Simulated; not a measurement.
## GaP: deformation potentials from a series

```xyz
2
Lattice="0.0000 2.7252 2.7252 2.7252 0.0000 2.7252 2.7252 2.7252 0.0000" Properties=species:S:1:pos:R:3 pbc="T T T"
Ga    0.0000    0.0000    0.0000
P     4.0879    4.0879    4.0879
```

Atoms are numbered in the order listed.

The cell is COD entry 9008846, as deposited and not checked against the literature; nothing was relaxed.

These are results of DFT, PBE, all-electron LAPW, scalar-relativistic, not measurements.

Settings: a Γ-centred 10×10×10 k mesh, Fermi–Dirac smearing of 0.05 eV, basis error target 0.5 meV/atom, no spin polarisation.

The strain is applied along the Cartesian axes of the cell as listed (γ is the engineering shear, twice εxy = εyz = εzx). Fractional coordinates are held (clamped ions).

Only quantities that a quadratic follows smoothly over the whole series are listed; rougher ones are left out.

```
      γ  singlet less doublet of the top filled triplet at Γ (eV)
-0.0300                                                     0.104
-0.0200                                                     0.077
 0.0000                                                     0.000
 0.0100                                                    -0.051
 0.0200                                                    -0.110
 0.0300                                                    -0.178
```

(1) Fit the series and give the slopes at zero strain.

(2) One run, at γ = -0.0100, is withheld. Predict its row.

## Answers

(1) Least-squares fits y = p0 + p1 x + p2 x² to the rows give singlet less doublet of the top filled triplet at Γ (eV): p1 = -4.69, p2 = -41. These are clamped-ion slopes; letting the atoms relax inside the sheared cell changes them.

(2) The fits give 0.043; the run gave 0.043.

Run times: 7 timed runs behind this (inputs of 2 atoms) took 25 to 34 s of wall time each (median 30 s), on one thread of Intel Xeon Platinum 8488C (Sapphire Rapids), where recorded. Launch command of the longest: `dft run input.yaml --threads 1 --pin off --max-ram 3072MiB --backend cpu --events-out ev --progress --plain --runs-dir out`. Some hosts were shared, so the times are rough. The program was a development build.
